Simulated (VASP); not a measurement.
Runs of VASP 6.6.1 on ZrMo2. It takes space group Fd-3m (No. 227, cubic). Conventional cell: a = 7.580 Å, b = 7.580 Å, c = 7.580 Å, α = 90.00°, β = 90.00°, γ = 90.00°. Zr (site symmetry -43m) is surrounded by 12 Mo at 3.14 Å and 4 Zr at 3.28 Å. Mo (site symmetry -3m) is surrounded by 6 Mo at 2.68 Å. 

| task | level | potentials or basis | cell | cutoff (eV) | gap on the mesh (eV) | pressure (GPa) | relaxed volume (Å³/atom) |
| --- | --- | --- | --- | --- | --- | --- | --- |
| relaxation of cell and atoms | LDA | VASP PAW LDA potentials, release 64 (Zr_sv, Mo_sv) | relaxed | 600 | none | 0.0 | 17.52 |
| single point | PBE | VASP PAW PBE potentials, release 64 (Zr_sv, Mo_sv) | Fd-3m, 18.38 Å³/atom | 520 | none | 0.2 | - |
| relaxation of cell and atoms | PBE | VASP PAW PBE potentials, release 64 (Zr_sv, Mo_sv) | relaxed | 600 | none | 0.0 | 18.40 |
| single point | LDA | VASP PAW LDA potentials, release 64 (Zr_sv, Mo_sv) | Fd-3m, 17.47 Å³/atom | 520 | none | (a) | - |

Alike in all rows: no spin polarisation; k mesh 7 × 7 × 7; smearing fermi-dirac 0.1 eV.

Problem. Estimate the missing entries.

Solution. (a) 0.6.

A k mesh can miss the band edges, and the runs leave out spin-orbit coupling on Mo, Zr.

A gap of «none» marks a metal or a gap under the smearing width.

Wall times with 6 atoms in the input: LDA single point, 3.7 min; PBE single point, 3.8 min; PBE cell relaxation, 13 min; LDA cell relaxation, 21 min. They ran on one MPI rank of Intel Xeon 6975P-C (Granite Rapids). Launch command: `mpirun -np 1 vasp_std > vasp.out`. The times give a sense of scale, and aren't a controlled comparison. The hosts were shared with other jobs, which can slow a run.
